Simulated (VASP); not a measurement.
# Li3As (P6_3/mmc) in VASP: further runs

One crystal, Li3As, is run at these levels: PBE; tasks: single point, relaxation of cell and atoms.

Everything below comes from runs of VASP 6.6.1. Logs are shortened: lines on timing, memory, paths and dates and some standing lists are left out, and cuts for length are marked.

## (1) The crystal as given

It takes space group P6_3/mmc (No. 194, hexagonal). Conventional cell: a = 4.364 Å, b = 4.364 Å, c = 7.795 Å, α = 90.00°, β = 90.00°, γ = 120.00°. Li (site symmetry -6m2) has 3 As at 2.52 Å and 6 Li at 2.83 Å as nearest neighbours. Around Li (site symmetry 3m) lie 7 Li at 2.58 to 2.84 Å and 4 As at 2.61 to 2.83 Å. As (site symmetry -6m2) is surrounded by 11 Li at 2.52 to 2.83 Å.

The cell comes from a database or a generator and needn't be the stable form of this composition.

## (2) Single point, PBE

The input, INCAR:

```
ALGO = Normal ; EDIFF = 1E-7
ENCUT = 520 ; GGA = PE
ISIF = 2 ; ISMEAR = 0
LASPH = True ; LCHARG = False
LREAL = False ; LWAVE = False
NBANDS = 24 ; NELM = 100
PREC = Accurate ; SIGMA = 0.02
```

The input, KPOINTS:

```
k-points
0
Gamma
  9 9 4
```

The input, POSCAR:

```
Li3As
1.0
    4.3637204896      0.0000000029      0.0000000000
   -2.1818602473      3.7790927975      0.0000000000
    0.0000000000      0.0000000000      7.7953235087
Li As
6 2
Direct
    0.0000000000      0.0000000000      0.2500000000
    0.0000000000      0.0000000000      0.7500000000
    0.3333333333      0.6666666667      0.5844129894
    0.6666666667      0.3333333333      0.0844129894
    0.6666666667      0.3333333333      0.4155870106
    0.3333333333      0.6666666667      0.9155870106
    0.3333333333      0.6666666667      0.2500000000
    0.6666666667      0.3333333333      0.7500000000
```

Potentials or basis: VASP PAW PBE potentials, release 64 (Li_sv, As).

The run is started by

```sh
> cat potpaw_PBE.64/Li_sv/POTCAR potpaw_PBE.64/As/POTCAR > POTCAR
> mpirun -np 1 vasp_std > vasp.out
```

OUTCAR:

```text
EDIFF = 1E-7
   ENCUT = 520
   GGA = PE
   ISIF = 2
   ISMEAR = 0
   LASPH = True
   LREAL = False
   NELM = 100
   PREC = Accurate

 ion  position               nearest neighbor table
   1  0.000  0.000  0.250-   7 2.52   7 2.52   7 2.52
   2  0.000  0.000  0.750-   8 2.52   8 2.52   8 2.52
   3  0.333  0.667  0.584-   6 2.58   7 2.61
   4  0.667  0.333  0.084-   5 2.58   8 2.61
   5  0.667  0.333  0.416-   4 2.58   8 2.61
   6  0.333  0.667  0.916-   3 2.58   7 2.61
   7  0.333  0.667  0.250-   1 2.52   1 2.52   1 2.52   6 2.61   3 2.61
   8  0.667  0.333  0.750-   2 2.52   2 2.52   2 2.52   5 2.61   4 2.61

  LATTYP: Found a hexagonal cell.
 ALAT       =     4.3637204896
 C/A-ratio  =     1.7863938644

  Lattice vectors:

 A1 = (   4.3637204896,   0.0000000029,   0.0000000000)
 A2 = (  -2.1818602473,   3.7790927975,   0.0000000000)
 A3 = (   0.0000000000,   0.0000000000,   7.7953235087)

Analysis of symmetry for initial positions (statically):
=====================================================================
 Subroutine PRICEL returns:
 Original cell was already a primitive cell.

 Routine SETGRP: Setting up the symmetry group for a
 hexagonal supercell.

 Subroutine GETGRP returns: Found 24 space group operations
 (whereof 12 operations were pure point group operations)
 out of a pool of 24 trial point group operations.

The static configuration has the point symmetry D_3d.
 The point group associated with its full space group is D_6h.

Analysis of symmetry for dynamics (positions and initial velocities):
=====================================================================
 Subroutine PRICEL returns:
 Original cell was already a primitive cell.

 Routine SETGRP: Setting up the symmetry group for a
 hexagonal supercell.

 Subroutine GETGRP returns: Found 24 space group operations
 (whereof 12 operations were pure point group operations)
 out of a pool of 24 trial point group operations.

The dynamic configuration has the point symmetry D_3d.
 The point group associated with its full space group is D_6h.

 Subroutine INISYM returns: Found 24 space group operations
 (whereof 12 operations are pure point group operations),
[... 107 lines left out ...]
   NELM   =    100;   NELMIN=  2; NELMDL= -5     # of ELM steps
   EDIFF  = 0.1E-06   stopping-criterion for ELM
   LREAL  =      F    real-space projection
   EDIFFG = 0.1E-05   stopping-criterion for IOM
   NSW    =      0    number of steps for IOM
   IBRION =     -1    ionic relax: 0-MD 1-quasi-New 2-CG
   NFREE  =      0    steps in history (QN), initial steepest desc. (CG)
   ISIF   =      2    stress and relaxation
   ISYM   =      2    0-nonsym 1-usesym 2-fastsym
   POTIM  = 0.5000    time-step for ionic-motion
   TEBEG  =    0.0;   TEEND  =   0.0 temperature during run
   PSTRESS=    0.0 pullay stress
   NELECT =      28.0000    total number of electrons
   NUPDOWN=      -1.0000    fix difference up-down
   EMIN   =  10.00;   EMAX   =-10.00  energy-range for DOS
   EFERMI =   0.00;   METHOD = LEGACY
   ISMEAR =     0;   SIGMA  =   0.02  broadening in eV -4-tet -1-fermi 0-gaus
   EFERMI_NEDOS =   21; number of points for ismear=-14 and -15
   IALGO  =     38    algorithm
   IMIX   =      4    mixing-type and parameters
     AMIX     =   0.40;   BMIX     =  1.00
     AMIX_MAG =   1.60;   BMIX_MAG =  1.00
  volume/ion in A,a.u.               =      16.07       108.44
  Fermi-wavevector in a.u.,A,eV,Ry     =   0.984996  1.861373 13.200615  0.970218
  Thomas-Fermi vector in A             =   2.116271
   LORBIT       =      0    0 simple, 1 ext, 2 COOP (PROOUT), +10 PAW based schemes
   GGA     = PE    functional components
   LHFCALC =     F    Hartree Fock is set to
   AEXX    =    0.0000 exact exchange contribution
   IVDW    =     0    specifies the selected vdW correction
   LEPSILON=     F    determine dielectric tensor
   LRPA    =     F    only Hartree local field effects (RPA)
 non-spin polarized calculation
 Gauss-broadening in eV      SIGMA  =   0.02
  energy-cutoff  :      520.00
  volume of cell :      128.55
 maximum number of plane-waves:      3486
   NGX = 17   NGY = 17   NGZ = 29

 number of electron      27.9999984 magnetization

 Free energy of the ion-electron system (eV)
  ---------------------------------------------------
  ext. energy  EPLUGINS =         0.00000000
  ---------------------------------------------------
  free energy    TOTEN  =       -26.56312881 eV

  energy without entropy =      -26.56312881  energy(sigma->0) =      -26.56312881

 E-fermi :   2.2942     XC(G=0):  -8.4578

 val. band max:        2.1882226027   @ k =   0.0000   0.0000   0.0000
 cond. band min:       2.8223747642   @ k =   0.3333   0.3333   0.0000
 fundamental gap:      0.6341521615
 Fermi energy:         2.2942283174

 k-point     1 :       0.0000    0.0000    0.0000
  band No.  band energies     occupation
      1     -43.6152      2.00000
      2     -43.5958      2.00000
      3     -43.5941      2.00000
      4     -43.5753      2.00000
      5     -43.2913      2.00000
      6     -43.2913      2.00000
[... 637 lines left out ...]
     23       9.2008      0.00000
     24       9.3998      0.00000

 [... further k-points ...]

------------------------ aborting loop because EDIFF is reached ----------------------------------------

  FORCE on cell =-STRESS in cart. coord.  units (eV):
  Direction    XX          YY          ZZ          XY          YZ          ZX
  --------------------------------------------------------------------------------------
  -------------------------------------------------------------------------------------
  Total        0.0164020      0.0164020     -0.0523127      0.0000000      0.0000000      0.0000000
  in kB        0.2044229      0.2044229     -0.6519877      0.0000000      0.0000000      0.0000000
  external PRESSURE =      -0.0810473 kB  Pullay stress =       0.0000000 kB

 VOLUME and BASIS-vectors are now :
 -----------------------------------------------------------------------------
  energy-cutoff  :      520.00
  volume of cell :      128.55
      direct lattice vectors                 reciprocal lattice vectors
     4.363720490  0.000000003  0.000000000     0.229162249  0.132306886  0.000000000
    -2.181860247  3.779092798  0.000000000    -0.000000000  0.264613772  0.000000000
     0.000000000  0.000000000  7.795323509     0.000000000  0.000000000  0.128282040

 POSITION                                       TOTAL-FORCE (eV/Angst)
 -----------------------------------------------------------------------------------
      0.00000      0.00000      1.94883         0.000000      0.000000      0.000000
      0.00000      0.00000      5.84649         0.000000      0.000000      0.000000
     -0.00000      2.51940      4.55569        -0.000000      0.000000      0.008408
      2.18186      1.25970      0.65803         0.000000     -0.000000      0.008408
      2.18186      1.25970      3.23964        -0.000000      0.000000     -0.008408
     -0.00000      2.51940      7.13730        -0.000000      0.000000     -0.008408
     -0.00000      2.51940      1.94883         0.000000     -0.000000      0.000000
      2.18186      1.25970      5.84649        -0.000000      0.000000      0.000000
 -----------------------------------------------------------------------------------
    total drift:                                0.000000     -0.000000      0.000000

  FREE ENERGIE OF THE ION-ELECTRON SYSTEM (eV)
  ---------------------------------------------------
  free  energy   TOTEN  =       -26.5631288103 eV

  energy  without entropy=      -26.5631288103  energy(sigma->0) =      -26.56312881
```

stdout:

```text
POSCAR found type information on POSCAR LiAs
 POSCAR found :  2 types and       8 ions
 scaLAPACK will be used
 LDA part: xc-table for (Slater+PW92), standard interpolation
 POSCAR, INCAR and KPOINTS ok, starting setup
 FFT: planning ... GRIDC
 FFT: planning ... GRID_SOFT
 FFT: planning ... GRID
 WAVECAR not read
 entering main loop
```

It took 67 s on 1 thread of Intel Xeon 6975P-C (Granite Rapids), shared host; peak memory 0.28 GiB.

Results:

```
Free energy            : -26.5631 eV
Largest force          : 0.008 eV/Å
Band gap on the k mesh : 0.63 eV, indirect (least direct gap 1.77 eV)
```

Forces in eV/Å, atoms in the order of the input:
```
Li   0.000  0.000  0.000
Li   0.000  0.000  0.000
Li   0.000  0.000  0.008
Li   0.000  0.000  0.008
Li   0.000  0.000 -0.008
Li   0.000  0.000 -0.008
As   0.000  0.000  0.000
As   0.000  0.000  0.000
```

Levels at points of the mesh, in eV from the valence-band top:
| k point | band 11 | band 12 | band 13 | band 14 | band 15 | band 16 | band 17 | band 18 |
| --- | --- | --- | --- | --- | --- | --- | --- | --- |
| (0.00, 0.00, 0.00) | -0.43 | -0.43 | 0.00 | 0.00 | 1.77 | 3.59 | 3.64 | 3.78 |
| (0.00, 0.00, 0.50) | -0.22 | -0.22 | -0.22 | -0.22 | 3.12 | 3.12 | 3.71 | 3.71 |

Caveat: the cutoff is under 1.25 times the usual one of these potentials, so pressure, stress and relaxed cells hold a basis-set (Pulay) error; an odd mesh through Γ misses points on the zone boundary, where band edges often lie.

## (3) Relaxation of cell and atoms, PBE

This run uses another cell than the first one, of 15.80 Å³/atom, 0.984 times its volume.

The input, INCAR:

```
ALGO = Fast
EDIFF = 1E-7
EDIFFG = -0.01
ENCUT = 600
GGA = PE
IBRION = 2
ISIF = 3
ISMEAR = 0
LASPH = T
LCHARG = F
LREAL = F
LWAVE = F
NELM = 100
NSW = 100
PREC = Accurate
SIGMA = 0.02
```

KPOINTS is that of step 2.

The input, POSCAR:

```
Li3As
1.0
    4.3414716700      0.0000000000      0.0000000000
   -2.1707358400      3.7598245100      0.0000000000
    0.0000000000      0.0000000000      7.7456088100
Li As
6 2
Direct
    0.0000000000      0.0000000000      0.2500000000
    0.0000000000      0.0000000000      0.7500000000
    0.3333333400      0.6666666900      0.5852149700
    0.6666666900      0.3333333400      0.0852150000
    0.6666666900      0.3333333400      0.4147850000
    0.3333333400      0.6666666900      0.9147850300
    0.3333333400      0.6666666900      0.2500000000
    0.6666666900      0.3333333400      0.7500000000
```

Potentials or basis: VASP PAW PBE potentials, release 64 (Li_sv, As).

The run is started by

```sh
> cat potpaw_PBE.64/Li_sv/POTCAR potpaw_PBE.64/As/POTCAR > POTCAR
> mpirun -np 1 vasp_std > vasp.out
```

Wall time 11 min (1 thread of Intel Xeon 6975P-C (Granite Rapids), shared host); peak memory 0.34 GiB.

The run converged. Its results:

* Free energy: -26.5603 eV
* Relaxed volume: 16.05 Å³/atom
* Relaxed cell: a = 4.363 Å, b = 4.363 Å, c = 7.791 Å, α = 90.00°, β = 90.00°, γ = 120.00°
* Space group after relaxing (to 0.05 Å): P6_3/mmc (No. 194)
* Energy gained by relaxing: 0.4 meV/atom
* Ionic steps: 6
* Pressure after relaxing: 0.0 GPa
* Band gap on the k mesh: 0.64 eV, indirect (least direct gap 1.78 eV)

Forces on the atoms (eV/Å):
```
Li   0.000  0.000  0.000
Li   0.000  0.000  0.000
Li   0.000  0.000 -0.003
Li   0.000  0.000 -0.003
Li   0.000  0.000  0.003
Li   0.000  0.000  0.003
As   0.000  0.000  0.000
As   0.000  0.000  0.000
```

The path:
| step | energy change (eV) | largest force (eV/Å) | pressure (GPa) | volume (Å³) |
| --- | --- | --- | --- | --- |
| 1 | 0.0000 | 0.0177 | 0.54 | 126.43 |
| 2 | -0.0025 | 0.0161 | 0.26 | 127.41 |
| 3 | -0.0033 | 0.0146 | 0.00 | 128.36 |
| 4 | -0.0033 | 0.0146 | -0.01 | 128.40 |
| 5 | -0.0034 | 0.0102 | -0.01 | 128.40 |
| 6 | -0.0034 | 0.0029 | -0.01 | 128.41 |

Final structure:
```cif
data_structure
_symmetry_space_group_name_H-M 'P 1'
_symmetry_Int_Tables_number 1
_cell_length_a 4.3626
_cell_length_b 4.3626
_cell_length_c 7.7906
_cell_angle_alpha 90.000
_cell_angle_beta 90.000
_cell_angle_gamma 120.000
_cell_volume 128.41
loop_
_atom_site_label
_atom_site_type_symbol
_atom_site_fract_x
_atom_site_fract_y
_atom_site_fract_z
_atom_site_occupancy
Li1 Li 0.00000 0.00000 0.25000 1
Li2 Li 0.00000 0.00000 0.75000 1
Li3 Li 0.33333 0.66667 0.58470 1
Li4 Li 0.66667 0.33333 0.08470 1
Li5 Li 0.66667 0.33333 0.41530 1
Li6 Li 0.33333 0.66667 0.91530 1
As1 As 0.33333 0.66667 0.25000 1
As2 As 0.66667 0.33333 0.75000 1
```

Levels at points of the mesh, in eV from the valence-band top:
| k point | band 11 | band 12 | band 13 | band 14 | band 15 | band 16 | band 17 | band 18 |
| --- | --- | --- | --- | --- | --- | --- | --- | --- |
| (0.00, 0.00, 0.00) | -0.43 | -0.43 | 0.00 | 0.00 | 1.78 | 3.59 | 3.64 | 3.78 |
| (0.00, 0.00, 0.50) | -0.22 | -0.22 | -0.22 | -0.22 | 3.13 | 3.13 | 3.71 | 3.71 |

Caveat: the cutoff is under 1.25 times the usual one of these potentials, so pressure, stress and relaxed cells hold a basis-set (Pulay) error; an odd mesh through Γ misses points on the zone boundary, where band edges often lie. Expect the measured gap to be larger: semilocal functionals such as PBE lack the derivative discontinuity.

## (4) Single point, PBE

This run uses another cell than the first one, of 15.80 Å³/atom, 0.984 times its volume.

The input, INCAR:

```
PREC = Accurate ; ENCUT = 520
EDIFF = 1E-6 ; ISMEAR = 0
SIGMA = 0.1 ; LREAL = False
LASPH = True ; NELM = 100
ALGO = Normal ; ISIF = 2
LWAVE = False ; LCHARG = False
GGA = PE ; NBANDS = 24
```

The input, KPOINTS:

```
regular mesh
0
Gamma
  6 6 2
```

POSCAR is that of step 3.

The run is started by

```sh
> cat potpaw_PBE.64/Li_sv/POTCAR potpaw_PBE.64/As/POTCAR > POTCAR
> mpirun -np 1 vasp_std > vasp.out
```

Run time: 24 s. Hardware: 1 thread of Intel Xeon 6975P-C (Granite Rapids), shared host; peak memory 0.24 GiB.

The run converged. Its results:

```yaml
Free_energy: -26.5471 eV
Largest_force: 0.019 eV/Å
Band_gap_on_the_k_mesh: 0.62 eV, indirect (least direct gap 1.85 eV)
```

Forces in eV/Å, atoms in the order of the input:
```
Li   0.000  0.000  0.000
Li   0.000  0.000  0.000
Li   0.000  0.000 -0.019
Li   0.000  0.000 -0.019
Li   0.000  0.000  0.019
Li   0.000  0.000  0.019
As   0.000  0.000  0.000
As   0.000  0.000  0.000
```

Levels at points of the mesh, in eV from the valence-band top:
```
           k point  band 12  band 13  band 14  band 15  band 16  band 17
(0.00, 0.00, 0.00)    -0.44     0.00     0.00     1.85     3.60     3.72
(0.50, 0.00, 0.00)    -1.76    -1.53    -0.88     1.97     2.51     3.76
(0.00, 0.00, 0.50)    -0.22    -0.22    -0.22     3.21     3.21     3.70
(0.50, 0.00, 0.50)    -1.39    -1.37    -1.37     1.71     1.71     4.22
```

Caveat: the cutoff is under 1.25 times the usual one of these potentials, so pressure, stress and relaxed cells hold a basis-set (Pulay) error.

## (5) The runs side by side

| task | cell | k mesh | cutoff (eV) | smearing | gap on the mesh (eV) | largest force (eV/Å) |
| --- | --- | --- | --- | --- | --- | --- |
| single point | P6_3/mmc, 16.07 Å³/atom | 9 × 9 × 4 | 520 | gaussian 0.02 eV | 0.63 | 0.01 |
| relaxation of cell and atoms | relaxed | 9 × 9 × 4 | 600 | gaussian 0.02 eV | 0.64 | - |
| single point | P6_3/mmc, 15.8 Å³/atom | 6 × 6 × 2 | 520 | gaussian 0.1 eV | 0.62 | 0.02 |

Alike in all rows: level PBE; potentials or basis VASP PAW PBE potentials, release 64 (Li_sv, As); no spin polarisation.

Caveats: the cutoff is under 1.25 times the usual one of these potentials, so pressure, stress and relaxed cells hold a basis-set (Pulay) error; an odd mesh through Γ misses points on the zone boundary, where band edges often lie (some runs).

Total energies depend on the potentials used, so only differences within one code and one set of settings carry meaning.
